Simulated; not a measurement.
# BaZn2As2 (I4/mmm): notebook

The runs below take BaZn2As2 through relaxation of cell and atoms, single point, with revPBE, BLYP, PBE, PBE+D3(BJ).

Program: an electronic-structure code. These are calculated values, not measurements. Logs are shortened: lines on timing, memory, paths and dates and some standing lists are left out, and cuts for length are marked.

## (1) Starting point

It takes space group I4/mmm (No. 139, tetragonal). The conventional cell has a = 4.108 Å, b = 4.108 Å, c = 13.622 Å, α = 90.00°, β = 90.00°, γ = 90.00°. Ba (site symmetry 4/mmm) is surrounded by 8 As at 3.46 Å and 8 Zn at 3.98 Å. Around As (site symmetry 4mm) lie 4 Zn at 2.55 Å. Around Zn (site symmetry -4m2) lie 4 As at 2.55 Å and 4 Zn at 2.90 Å.

The cell is a database's computed one.

## (2) Relaxation of cell and atoms, revPBE

Input file input.yaml:

```yaml
crystal:
  lattice:
    - [-2.0537858606, 2.0537858606, 6.8109733398]
    - [2.0537858606, -2.0537858606, 6.8109733398]
    - [2.0537858606, 2.0537858606, -6.8109733398]
  atoms:
    - { symbol: Ba, position: [0.0, 0.0, 0.0] }
    - { symbol: As, position: [0.36138912, 0.36138912, 0.0] }
    - { symbol: As, position: [0.63861088, 0.63861088, 0.0] }
    - { symbol: Zn, position: [0.25, 0.75, 0.5] }
    - { symbol: Zn, position: [0.75, 0.25, 0.5] }
hamiltonian:
  xc: revpbe
  pseudopotentials: { kind: paw }
kpoints:
  mp_grid: { grid: [9, 9, 9] }
scf:
  occupations: { method: fermi_dirac, width: 0.05 }
output:
  forces: true
  stress: true
  write_density: true
  write_potential: true
  elf: true
  volumetric_format: npy
relax:
  f_tol: 0.01
  max_steps: 40
  cell: { stress_tol: 0.05 }
```

Potentials or basis: built-in PAW.

Run with:

```bash
$ dft run input.yaml --threads 2 --pin off --max-ram 5632MiB --backend cpu --events-out ev --progress --plain --runs-dir out
```

What it wrote:

```text
Warning: RAYON_NUM_THREADS=2 ignored (pool sized by the plan → 2); use --threads N
basis.fft_grid_basis auto: the FFT boxes are laid along the combinations [[1, -1, 0], [0, 1, 0], [1, 0, 1]] of the cell's own vectors, 5.809, 7.404 and 4.108 Å long. The dense box has 40×50×30 points. Along the cell's own vectors, as sized, it would have 50×50×50, 2.08 times as many. Of the 16 symmetry operations that the crystal satisfies within crystal.symmetry.tolerance (time reversal apart; of a slab, those that keep its plane) the dense box along the cell's own vectors carries 16, and the one as laid loses 14 of those. basis.fft_grid_basis: typed keeps the cell's own vectors: state it where this run's energies or levels are differenced outside the engine with another run's, or held beside a run that keeps those vectors. Those combinations have planes normal to reciprocal vector 3, as the cell's own vectors have. Each planar average written beside output.write_density, output.write_potential has a row for each plane of the box: 30. The volumetric files lie along those combinations, not along the cell's own vectors: a cube or XSF file states them, and fields.json those of NumPy files.
Engine: dft, x86_64-unknown-linux-gnu
Pseudopotentials: kind: paw
Pseudopotential: Ba, paw, valence charge 10, recommended cutoff 420 eV (normal), Ba.paw
Pseudopotential: As, paw, valence charge 15, recommended cutoff 420 eV (normal), As.paw
Pseudopotential: Zn, paw, valence charge 12, recommended cutoff 420 eV (normal), Zn.paw
Functional definition: revPBE
  parameter kappa = 1.245
  parameter beta = 0.06672455060314922
  exchange = pbe_x(kappa = kappa, mu = beta*pi^2/3)
  correlation = pbe_c(beta = beta)
Crystal: 5 atoms, lattice volume = 114.916 Å³
Basis set: ecut = 420 eV, 2251 PW (Γ), FFT grids on a1−a2, a2, a1+a3, exchange–correlation on 80×100×60 points (8 copies of the dense FFT grid, shifted against one another)
Bands: 39, of which v1, the nominal top of the filled ones, is band 32 counted from 1 (31 counted from 0)
Symmetry: 16 space group operations
Space group: I4/mmm (ITA 139), of the structure as read, at distance tolerance 4.9e-5 Å
k-points: 75 of 729
Non-local potential: Ba, projectors of the file, l = 0: 3, l = 1: 2, l = 2: 2, l = 3: 2
Non-local potential: As, projectors of the file, l = 0: 2, l = 1: 2, l = 2: 3, l = 3: 1
Non-local potential: Zn, projectors of the file, l = 0: 2, l = 1: 2, l = 2: 3, l = 3: 1
PAW form: soft (Blöchl's): semilocal exchange-correlation on the pseudo side does not see the compensation charge
PAW frozen core: Ba, regenerated for the run's functional, and the local potential with it (the file was generated under x = pbe(κ = 0.804, μ = 0.2195149727645171), c = pbe(β = 0.06672455060314922))
PAW frozen core: As, regenerated for the run's functional, and the local potential with it (the file was generated under x = pbe(κ = 0.804, μ = 0.2195149727645171), c = pbe(β = 0.06672455060314922))
PAW frozen core: Zn, regenerated for the run's functional, and the local potential with it (the file was generated under x = pbe(κ = 0.804, μ = 0.2195149727645171), c = pbe(β = 0.06672455060314922))
PAW one-centre angular grid: Ba, 194 points (default); XC on 64 Gauss nodes
PAW one-centre angular grid: As, 590 points (default); XC on 64 Gauss nodes
PAW one-centre angular grid: Zn, 590 points (default); XC on 64 Gauss nodes
Initial density: superposition of atomic densities (neutral atoms: chi_scale 0, normalization atom), corrected by the library's trained network
Initial wavefunctions: pseudopotential atomic-orbital guess
Functional: x = revpbe(κ = 1.245, μ = 0.2195149727645171), c = pbe(β = 0.06672455060314922)
SCF iter   1: F=—  HF=-22326.017470 eV  |F-HF|=—  |Δ(HF+E_count)|=         —  Δρ=2.57e-3  dr2=6.38e-3  ethr=1.77e-3  ⟨swp⟩=9.2  Hψ=14241  notcnv=0  defer=2
preconditioner: auto → Resta (q_TF=auto, 2.475 Å⁻¹)  ε∞=5.7  [insulator: Δε(μ)=0.123 eV  Ē_g=10.322 eV  σ=0.050 eV  W_gap=0.51  n_scr=32 (ndim 8)  ℏωp=22.4 eV  f_vac=0.003  D(μ)=0.17/eV (n_scr^D=0)  ε∞_Penn≈5.7]
SCF iter   2: F=—  HF=-22326.016964 eV  |F-HF|=—  |Δ(HF+E_count)|=   5.07e-4  Δρ=1.34e-3  dr2=4.28e-3  ethr=9.96e-6  ⟨swp⟩=2.2  Hψ=5565  notcnv=0  defer=9
SCF iter   3: F=—  HF=-22326.016676 eV  |F-HF|=—  |Δ(HF+E_count)|=   2.87e-4  Δρ=9.28e-4  dr2=1.07e-3  ethr=6.69e-6  ⟨swp⟩=2.0  Hψ=3977  notcnv=0  defer=10
SCF iter   4: F=—  HF=-22326.016854 eV  |F-HF|=—  |Δ(HF+E_count)|=   1.77e-4  Δρ=2.86e-4  dr2=2.17e-4  ethr=1.67e-6  ⟨swp⟩=2.0  Hψ=4001  notcnv=0  defer=10
SCF iter   5: F=—  HF=-22326.016812 eV  |F-HF|=—  |Δ(HF+E_count)|=   4.16e-5  Δρ=1.65e-4  dr2=1.25e-4  ethr=3.39e-7  ⟨swp⟩=2.0  Hψ=5166  notcnv=0  defer=10
SCF iter   6: F=—  HF=-22326.016809 eV  |F-HF|=—  |Δ(HF+E_count)|=   3.58e-6  Δρ=6.24e-5  dr2=5.83e-6  ethr=1.95e-7  ⟨swp⟩=2.0  Hψ=3235  notcnv=0  defer=10
SCF iter   7: F=—  HF=-22326.016807 eV  |F-HF|=—  |Δ(HF+E_count)|=   1.91e-6  Δρ=2.00e-5  dr2=5.46e-7  ethr=9.11e-9  ⟨swp⟩=2.0  Hψ=5204  notcnv=0  defer=13
SCF iter   8: F=-22326.016807 eV  HF=-22326.016807 eV  |F-HF|=3.81e-9  |Δ(HF+E_count)|=   5.91e-7  Δρ=4.61e-6  dr2=4.07e-8  ethr=1.56e-10  ⟨swp⟩=7.1  Hψ=20449  notcnv=0
SCF 1 converged in 8 iterations: F = -22326.016807 eV  dr2 = 4.07e-8
[... 35 lines left out ...]
SCF iter   6: F=-22326.083948 eV  HF=-22326.083948 eV  |F-HF|=2.32e-9  |Δ(HF+E_count)|=   2.23e-8  Δρ=1.74e-6  dr2=4.50e-9  ethr=1.90e-11  ⟨swp⟩=8.4  Hψ=20022  notcnv=0
SCF 4 converged in 6 iterations: F = -22326.083948 eV  dr2 = 4.50e-9
relax step   4: F+E_penalty+E_count = -22326.08394757 eV  Δ(F+E_penalty+E_count) = +4.308e-6 eV  max|allowed force component| = 1.343e-3 eV/Å  Δτ_max = 0.0029 Å  P = -0.009 GPa  Ω = 120.807 Å³  energy of the carried Pulay correction = -1.907e-3 eV  (6 SCF iters, dr2 threshold 1.22e-8 eV, accepted)
Basis set: ecut = 420 eV, 2315 PW (Γ), FFT grids on a1−a2, a2, a1+a3, exchange–correlation on 80×108×60 points (8 copies of the dense FFT grid, shifted against one another)
Initial wavefunctions: pseudopotential atomic-orbital guess (no wavefunctions were taken with the density)
iter 1 solved again at ethr=2.27e-6 eV; its pass at ethr=3.10e-3 eV (dr2=1.46e-3 eV) is discarded
SCF iter   1: F=—  HF=-22326.083631 eV  |F-HF|=—  |Δ(HF+E_count)|=         —  Δρ=3.26e-4  dr2=4.51e-6  ethr=2.27e-6  ⟨swp⟩=2.0  Hψ=19602  notcnv=0
eigensolver tolerance schedule: the retry pair's looser diagonalisation over-reported the residual by 321.89 of it (diagonalisation noise at 0.31 of the residual, at the tolerance the schedule requests for it); recorded, not acted on — ethr = c·dr2/N_el stays at c = 1.0e-1
preconditioner: auto → Resta (q_TF=auto, 2.454 Å⁻¹)  ε∞=5.7  [insulator: Δε(μ)=0.129 eV  Ē_g=10.127 eV  σ=0.050 eV  W_gap=0.53  n_scr=32 (ndim 8)  ℏωp=21.9 eV  f_vac=0.004  D(μ)=0.17/eV (n_scr^D=0)  ε∞_Penn≈5.7]
SCF iter   2: F=—  HF=-22326.085294 eV  |F-HF|=—  |Δ(HF+E_count)|=   1.66e-3  Δρ=1.90e-4  dr2=6.85e-6  ethr=7.04e-9  ⟨swp⟩=2.0  Hψ=5331  notcnv=0
SCF iter   3: F=—  HF=-22326.085762 eV  |F-HF|=—  |Δ(HF+E_count)|=   4.68e-4  Δρ=6.86e-5  dr2=2.33e-7  ethr=7.04e-9  ⟨swp⟩=2.0  Hψ=4121  notcnv=0
SCF iter   4: F=—  HF=-22326.085857 eV  |F-HF|=—  |Δ(HF+E_count)|=   9.53e-5  Δρ=3.38e-6  dr2=8.45e-9  ethr=3.65e-10  ⟨swp⟩=2.0  Hψ=4503  notcnv=0
SCF iter   5: F=—  HF=-22326.085857 eV  |F-HF|=—  |Δ(HF+E_count)|=   2.01e-9  Δρ=2.19e-6  dr2=2.45e-9  ethr=1.32e-11  ⟨swp⟩=2.0  Hψ=5324  notcnv=0
SCF iter   6: F=—  HF=-22326.085857 eV  |F-HF|=—  |Δ(HF+E_count)|=   8.23e-9  Δρ=1.46e-6  dr2=7.58e-10  ethr=3.82e-12  ⟨swp⟩=2.0  Hψ=5326  notcnv=0
SCF iter   7: F=—  HF=-22326.085857 eV  |F-HF|=—  |Δ(HF+E_count)|=   3.12e-8  Δρ=5.59e-7  dr2=1.52e-10  ethr=1.19e-12  ⟨swp⟩=2.0  Hψ=5326  notcnv=0
SCF iter   8: F=-22326.085857 eV  HF=-22326.085857 eV  |F-HF|=5.09e-11  |Δ(HF+E_count)|=   5.14e-9  Δρ=9.76e-8  dr2=1.80e-11  ethr=1.00e-12  ⟨swp⟩=6.2  Hψ=15124  notcnv=0
SCF 5 converged in 8 iterations: F = -22326.085857 eV  dr2 = 1.80e-11
relax step   5: F+E_penalty+E_count = -22326.08585728 eV  Δ(F+E_penalty+E_count) = -1.910e-3 eV  max|allowed force component| = 9.282e-4 eV/Å  Δτ_max = 0.0000 Å  P = -0.009 GPa  Ω = 120.807 Å³  stress off target by 1.25e-2 GPa  SCF on the basis re-selected at this cell (its energy is not comparable with the rows above)  (8 SCF iters)
basis re-selected at this cell: Δ(F+E_penalty+E_count) = -1.910e-3 eV, ΔP = +0.000 GPa vs the last step (what re-selecting the basis moved, of the pressure what is left beyond the Pulay correction that the steps carried, after the strain that the cell walked since its last selection, with what the two solves' SCF thresholds leave and, on support functions, any second-order correction that the steps lacked; it is no measure of the basis error at this ecutwfc). The dense FFT grid was sized anew with the basis: this SCF ran on 40×54×30 points, the steps before it on 40×50×30, so part of this shift can come from that change (see relax.cell in the input reference). This SCF's stress stands 1.25e-2 GPa from its target on what of the cell is left free (relax.cell.stress_tol is 5.00e-2 GPa) and its largest allowed force component is 9.28e-4 eV/Å (relax.f_tol is 1.00e-2 eV/Å): within both
SCF converged after 8 iterations
Free energy (F): -22326.085857 eV
Harris-Foulkes:  -22326.085857 eV  (|F-HF|=5.09e-11)
Internal energy: -22326.084383 eV  (E = F + TS)
E sigma→0 (E₀):  -22326.085120 eV
Entropy (-TS):   -0.001474 eV (-0.295 meV/atom)
Fermi energy:    9.576749 eV
--- Per-component energies (eV) ---
  E_band       = -443.603725
  E_kinetic    = 635.530150
  E_local      = -8352.341327  (includes V_loc(G=0)·N_el)
  E_nonlocal   = -60.221821
  E_hartree    = 4046.057555
  E_xc         = -602.062631
  E_vxc        = -397.595446  (∫ρ·V_xc dr)
  E_paw        = -12573.175337  (= ΣΔE_a)
  E_vpaw       = -361.089867  (= ΣTr[D̂ρ^β])
  E_aug_tail   = -0.000699  (compensation charges beyond the density's cutoff)
  E_ewald      = -5419.384685
  E_core_change = -0.485588  (= ΣΔE_core)
  E_smearing   = -0.001474  (= −TS)
  E_closure    = 0.000000  (closes the sum)
  Σ components = -22326.085857   (vs F -22326.085857, Δ=0.00e0)
--- Forces (eV/Å), atoms counted from 1 ---
  atom   1  Ba     0.00000000     0.00000000     0.00000000
  atom   2  As     0.00000000     0.00000000     0.00092817
  atom   3  As     0.00000000     0.00000000    -0.00092817
  atom   4  Zn    -0.00000000    -0.00000000    -0.00000000
  atom   5  Zn    -0.00000000     0.00000000     0.00000000
  max |Σ_I F_I| component: 6.94e-18 eV/Å
--- Stress (GPa, compression-positive) ---
       -0.006679      -0.000000       0.000000
       -0.000000      -0.006679       0.000000
        0.000000       0.000000      -0.012475
  P = ⅓ Tr σ = -0.0086 GPa (-0.086 kbar)
--- Band table (eV; the first three rows and the last of 75) ---
  k-point 0: bands = ["-25.3991", "-25.3991", "-25.3990", "-25.3990", "-25.3951", "-25.3939", "-25.3919", "-25.3917", "-25.3888", "-25.3886", "-18.8289", "-4.1963", "-3.8580", "-3.8580", "-2.1276", "-0.6970", "2.0688", "2.1152", "2.1833", "2.1833", "2.3342", "2.5006", "2.5006", "2.5636", "2.6412", "2.8280", "4.6056", "7.2857", "7.2857", "9.3640", "9.3640", "9.6890", "10.0581", "10.2094", "10.6817", "11.7405", "12.3923", "13.4670", "13.4670"]
  k-point 1: bands = ["-25.3991", "-25.3991", "-25.3990", "-25.3990", "-25.3950", "-25.3938", "-25.3917", "-25.3916", "-25.3889", "-25.3887", "-18.8214", "-4.1599", "-3.9571", "-3.9063", "-1.9386", "-0.7289", "2.0793", "2.1720", "2.1877", "2.2200", "2.2992", "2.5036", "2.5483", "2.5636", "2.6166", "2.7607", "4.7119", "6.6181", "7.1080", "8.4463", "8.7132", "9.4985", "10.8799", "11.1841", "11.5707", "12.1740", "12.4833", "13.1511", "14.0081"]
  k-point 2: bands = ["-25.3993", "-25.3992", "-25.3991", "-25.3989", "-25.3949", "-25.3937", "-25.3913", "-25.3913", "-25.3890", "-25.3888", "-18.8028", "-4.1262", "-4.0761", "-4.0257", "-1.5260", "-0.7777", "2.0679", "2.2329", "2.2831", "2.3167", "2.3265", "2.4784", "2.5062", "2.5571", "2.6106", "2.6473", "4.7755", "5.6858", "6.6912", "7.7028", "7.9649", "9.2201", "11.5117", "11.9209", "12.0885", "12.4178", "12.6502", "13.0458", "13.7402"]
  k-point 74: bands = ["-25.3994", "-25.3994", "-25.3987", "-25.3987", "-25.3951", "-25.3938", "-25.3918", "-25.3916", "-25.3888", "-25.3887", "-18.8251", "-4.2399", "-3.9368", "-3.8517", "-1.6427", "-1.1089", "2.0814", "2.1668", "2.1897", "2.1942", "2.2140", "2.4902", "2.5177", "2.5552", "2.6284", "2.7944", "5.7033", "6.6230", "7.4611", "7.5202", "8.9079", "9.1563", "9.8614", "10.9476", "11.6063", "12.3926", "13.1687", "13.1840", "13.3744"]
--- Relaxed structure (4 steps of the walk, 4 accepted, 1 SCFs on fresh bases) ---
  F+E_penalty+E_count = -22326.08585728 eV   max|allowed force component| = 9.282e-4 eV/Å   (the final SCF, on the basis selected at the relaxed cell)
  cell:  # Å, volume = 120.8066 Å³
    - [-2.0948928660199178, 2.0948928660199173, 6.881881658431905]
    - [2.0948928660199178, -2.0948928660199173, 6.881881658431905]
    - [2.0948928660199178, 2.0948928660199173, -6.881881658431905]
  atoms:
    - { symbol: Ba, position: [3.820430772735304e-20, 3.8204307727351674e-20, -2.5652945525909476e-33] }
    - { symbol: As, position: [0.3633147812567403, 0.3633147812567403, 4.916789623735119e-34] }
    - { symbol: As, position: [0.6366852187432597, 0.6366852187432597, 2.239766322096977e-34] }
    - { symbol: Zn, position: [0.24999999999999992, 0.7500000000000001, 0.5000000000000001] }
    - { symbol: Zn, position: [0.7500000000000001, 0.24999999999999992, 0.5000000000000001] }
```

It took 44 s on 2 threads of Intel Xeon Platinum 8488C (Sapphire Rapids), shared host; peak memory 0.69 GiB.

Results:

```yaml
Free_energy: -22326.0859 eV
Relaxed_volume: 24.16 Å³/atom
Relaxed_cell: a = 7.492 Å, b = 7.492 Å, c = 7.492 Å, α = 147.53°, β = 147.53°, γ = 46.58°
Space_group_after_relaxing_to_0.05_Å: I4/mmm (No. 139)
Energy_gained_by_relaxing: 13.8 meV/atom
Ionic_steps: 5
Pressure_after_relaxing: 0.0 GPa
Band_gap_on_the_k_mesh: none (metal or under the smearing width)
```

The path:
```csv
step,energy change (eV),largest force (eV/Å),volume (Å³)
1,0.0000,0.4591,114.92
2,-0.0650,0.1177,120.03
3,-0.0671,0.0127,120.55
4,-0.0671,0.0013,120.81
5,-0.0690,0.0009,120.81
```

Final structure:
```cif
data_structure
_symmetry_space_group_name_H-M 'P 1'
_symmetry_Int_Tables_number 1
_cell_length_a 7.4925
_cell_length_b 7.4925
_cell_length_c 7.4925
_cell_angle_alpha 147.527
_cell_angle_beta 147.527
_cell_angle_gamma 46.583
_cell_volume 120.81
loop_
_atom_site_label
_atom_site_type_symbol
_atom_site_fract_x
_atom_site_fract_y
_atom_site_fract_z
_atom_site_occupancy
Ba1 Ba 0.00000 0.00000 0.00000 1
As1 As 0.36331 0.36331 0.00000 1
As2 As 0.63669 0.63669 0.00000 1
Zn1 Zn 0.25000 0.75000 0.50000 1
Zn2 Zn 0.75000 0.25000 0.50000 1
```

Levels at points of the mesh, in eV from the Fermi level:
| k point | band 28 | band 29 | band 30 | band 31 | band 32 | band 33 | band 34 | band 35 | band 36 | band 37 |
| --- | --- | --- | --- | --- | --- | --- | --- | --- | --- | --- |
| (0.00, 0.00, 0.00) | -2.29 | -2.29 | -0.21 | -0.21 | 0.11 | 0.48 | 0.63 | 1.10 | 2.16 | 2.82 |

Caveat: the plane-wave basis is chosen anew once the cell has moved, so the energies of steps on either side of that aren't comparable; the PAW data sets come from PBE, with cores solved anew for the run's functional, which leaves a small shift of forces and pressure. Spin-orbit coupling is left out, which matters for the levels of Ba.

## (3) Relaxation of cell and atoms, BLYP

input.yaml: that of step 2 with these lines changed.

```diff
@@ -12,3 +12,3 @@
 hamiltonian:
-  xc: revpbe
+  xc: blyp
   pseudopotentials: { kind: paw }
```

Potentials or basis: built-in PAW.

Run with:

```bash
$ dft run input.yaml --threads 2 --pin off --max-ram 5632MiB --backend cpu --events-out ev --progress --plain --runs-dir out
```

What it wrote:

```text
Warning: RAYON_NUM_THREADS=2 ignored (pool sized by the plan → 2); use --threads N
basis.fft_grid_basis auto: the FFT boxes are laid along the combinations [[1, -1, 0], [0, 1, 0], [1, 0, 1]] of the cell's own vectors, 5.809, 7.404 and 4.108 Å long. The dense box has 40×50×30 points. Along the cell's own vectors, as sized, it would have 50×50×50, 2.08 times as many. Of the 16 symmetry operations that the crystal satisfies within crystal.symmetry.tolerance (time reversal apart; of a slab, those that keep its plane) the dense box along the cell's own vectors carries 16, and the one as laid loses 14 of those. basis.fft_grid_basis: typed keeps the cell's own vectors: state it where this run's energies or levels are differenced outside the engine with another run's, or held beside a run that keeps those vectors. Those combinations have planes normal to reciprocal vector 3, as the cell's own vectors have. Each planar average written beside output.write_density, output.write_potential has a row for each plane of the box: 30. The volumetric files lie along those combinations, not along the cell's own vectors: a cube or XSF file states them, and fields.json those of NumPy files.
[... 5 set-up lines as earlier in the session ...]
[... 135 lines left out ...]
--- Relaxed structure (4 steps of the walk, 4 accepted, 1 SCFs on fresh bases) ---
  F+E_penalty+E_count = -22362.05048660 eV   max|allowed force component| = 1.149e-3 eV/Å   (the final SCF, on the basis selected at the relaxed cell)
  cell:  # Å, volume = 126.1504 Å³
    - [-2.1226485244184174, 2.1226485244184174, 6.999585806972371]
    - [2.1226485244184174, -2.1226485244184174, 6.999585806972371]
    - [2.1226485244184174, 2.1226485244184174, -6.999585806972371]
  atoms:
    - { symbol: Ba, position: [2.546953848490242e-19, 2.5469538484902183e-19, -3.337323439557935e-33] }
    - { symbol: As, position: [0.36226252477717946, 0.36226252477717946, 1.3522824935237895e-33] }
    - { symbol: As, position: [0.6377374752228206, 0.6377374752228206, 1.680311857200209e-33] }
    - { symbol: Zn, position: [0.24999999999999994, 0.7500000000000001, 0.5000000000000001] }
    - { symbol: Zn, position: [0.7500000000000001, 0.24999999999999994, 0.5000000000000001] }
```

It took 49 s on 2 threads of Intel Xeon Platinum 8488C (Sapphire Rapids), shared host; peak memory 0.71 GiB.

Results:

| Item | Value |
| --- | --- |
| Free energy | -22362.0505 eV |
| Relaxed volume | 25.23 Å³/atom |
| Relaxed cell | a = 7.616 Å, b = 7.616 Å, c = 7.616 Å, α = 147.63°, β = 147.63°, γ = 46.43° |
| Space group after relaxing (to 0.05 Å) | I4/mmm (No. 139) |
| Energy gained by relaxing | 37.0 meV/atom |
| Ionic steps | 5 |
| Pressure after relaxing | 0.0 GPa |
| Band gap on the k mesh | none (metal or under the smearing width) |

Step by step:
| step | energy change (eV) | largest force (eV/Å) | volume (Å³) |
| --- | --- | --- | --- |
| 1 | 0.0000 | 0.5223 | 114.92 |
| 2 | -0.1722 | 0.2702 | 125.61 |
| 3 | -0.1820 | 0.0340 | 125.89 |
| 4 | -0.1822 | 0.0005 | 126.15 |
| 5 | -0.1849 | 0.0011 | 126.15 |

Final structure:
```
Ba As Zn
1.0
    -2.12265    2.12265    6.99959
     2.12265   -2.12265    6.99959
     2.12265    2.12265   -6.99959
Ba As Zn
1 2 2
Direct
  0.00000 0.00000 0.00000
  0.36226 0.36226 0.00000
  0.63774 0.63774 0.00000
  0.25000 0.75000 0.50000
  0.75000 0.25000 0.50000
```

Caveat: the plane-wave basis is chosen anew once the cell has moved, so the energies of steps on either side of that aren't comparable; the PAW data sets come from PBE, with cores solved anew for the run's functional, which leaves a small shift of forces and pressure.

[end of part 1 of 2]
